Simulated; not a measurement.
## Step by step: VS, relaxation of cell and atoms

All numbers below come from DFT, PBEsol, all-electron LAPW, scalar-relativistic.

Command: `dft run input.yaml --threads 1 --pin off --max-ram 6144MiB --backend cpu --events-out ev --progress --plain --runs-dir out` The run took 4.1 min on 1 thread of Intel(R) Xeon(R) Platinum 8488C (Sapphire Rapids) (shared host), peak memory 0.79 GiB.

```yaml
crystal:
  lattice:
    - [3.34, 0.0, 0.0]
    - [-1.67, 2.8925248486, 0.0]
    - [0.0, 0.0, 5.785]
  atoms:
    - { symbol: V, position: [0.0, 0.0, 0.0], spin: 1.5 }
    - { symbol: V, position: [0.0, 0.0, 0.5], spin: 1.5 }
    - { symbol: S, position: [0.3333333333, 0.6666666667, 0.25] }
    - { symbol: S, position: [0.6666666667, 0.3333333333, 0.75] }
magnetization:
  spin_polarized: true
kpoints:
  mp_grid: { grid: [11, 11, 6] }
scf:
  occupations: { method: fermi_dirac, width: 0.05 }
hamiltonian:
  xc: pbesol
  pseudopotentials: { kind: all_electron, lapw: { basis_error: 0.001 } }
output:
  forces: true
  stress: true
relax:
  f_tol: 0.005
  max_steps: 80
  cell: {}
```

The run is spin-polarised from parallel moments and ends with 0.00 μB in the cell; other orders may lie lower.

The geometry is COD entry 1010579, unchecked; take it as a test cell. It is an old determination, and later ones may differ.

Each frame lists the cell vectors (Å), then Cartesian positions (Å); symmetry keeps all forces zero. Free energies count from the first step, -73304.7781 eV.

The walk took 6 evaluations in all; steps that aren't listed are left out.

Step 1: E = 0.0 meV, P = -10.21 GPa

```
cell 3.3400 0.0000 0.0000 -1.6700 2.8925 0.0000 0.0000 0.0000 5.7850
V     0.0000    0.0000    0.0000
V     0.0000    0.0000    2.8925
S     0.0000    1.9284    1.4463
S     1.6700    0.9642    4.3388
```

Step 2: E = -371.2 meV, P = -5.31 GPa

```
cell 3.1773 0.0000 0.0000 -1.5886 2.7516 0.0000 0.0000 0.0000 6.0431
V     0.0000    0.0000    0.0000
V     0.0000    0.0000    3.0216
S     0.0000    1.8344    1.5108
S     1.5886    0.9172    4.5323
```

Step 3: E = -400.1 meV, P = 2.51 GPa

```
cell 3.0933 0.0000 0.0000 -1.5467 2.6789 0.0000 0.0000 0.0000 6.0719
V     0.0000    0.0000    0.0000
V     0.0000    0.0000    3.0360
S     0.0000    1.7859    1.5180
S     1.5467    0.8930    4.5539
```

Step 4: E = -408.2 meV, P = -0.16 GPa

```
cell 3.1226 0.0000 0.0000 -1.5613 2.7042 0.0000 0.0000 0.0000 6.0537
V     0.0000    0.0000    0.0000
V     0.0000    0.0000    3.0268
S     0.0000    1.8028    1.5134
S     1.5613    0.9014    4.5403
```

Question: How does the relaxation end?

Answer: It converges, with a = 3.120 Å, b = 3.120 Å, c = 6.057 Å, α = 90.00°, β = 90.00°, γ = 120.00° (conventional cell, space group P6_3/mmc). The last solve (on a basis chosen afresh for the final cell, so its energy is not quite comparable) gives E = -408.7 meV, P = -0.02 GPa:
```
cell 3.1202 0.0000 0.0000 -1.5601 2.7022 0.0000 0.0000 0.0000 6.0568
V     0.0000    0.0000    0.0000
V     0.0000    0.0000    3.0284
S     0.0000    1.8015    1.5142
S     1.5601    0.9007    4.5426
```
